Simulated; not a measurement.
## Bands of LiGaO$_{2}$

```xyz
4
Lattice="1.4557 0.8404 4.8220 -1.4557 0.8404 4.8220 0.0000 -1.6808 4.8220" Properties=species:S:1:pos:R:3 pbc="T T T"
Li    0.0000    0.0000    0.0000
Ga    0.0000    0.0000    7.2330
O     0.0000    0.0000    3.4964
O     0.0000    0.0000   10.9696
```

Atoms are numbered in the order listed.

The geometry is COD entry 1541860, unchecked; take it as a test cell.

Theory: DFT, PBE, all-electron LAPW, scalar-relativistic.

The runs use a Γ-centred 10×10×10 k mesh, Fermi–Dirac smearing of 0.03 eV, basis error target 1 meV/atom, no spin polarisation.

Points in fractions of the reciprocal vectors of this cell: Γ (0, 0, 0), T (0.5, 0.5, 0.5), H2 (0.813, 0.187, 0.5), H0 (0.5, -0.187, 0.187), L (0.5, 0, 0), S0 (0.343, -0.343, 0), S2 (0.657, 0, 0.343), F (0.5, 0, 0.5). The path joins them by straight lines in the order Γ–T–H2–H0–L–Γ–S0–S2–F; legs that retrace an earlier one aren't tabulated. Energies are in eV from the top of the valence band.

(1) List the levels at S2 between -8 and 6 eV.

(2) List the levels at S0 between -8 and 6 eV.

(3) List the levels at F between -8 and 6 eV.

(4) What is the band gap?

## Answers

(1) -5.52, -3.91, -3.67, -2.87, -0.76, -0.71.

(2) -5.52, -3.91, -3.67, -2.87, -0.76, -0.71.

(3) -5.82, -5.05, -2.19, -1.81, -0.14, -0.12.

(4) 4.11 eV, indirect from the line Γ–S0 (0.343, -0.343, 0) to Γ.

The run behind this (4 atoms in its input) needed 92 s of wall time on one thread of Arm Neoverse V1, with a peak memory of 0.79 GiB. Launch command: `dft run input.yaml --threads 1 --pin off --max-ram 3072MiB --backend cpu --events-out ev --progress --plain --runs-dir out`. The host was shared with other jobs. The program was a development build.
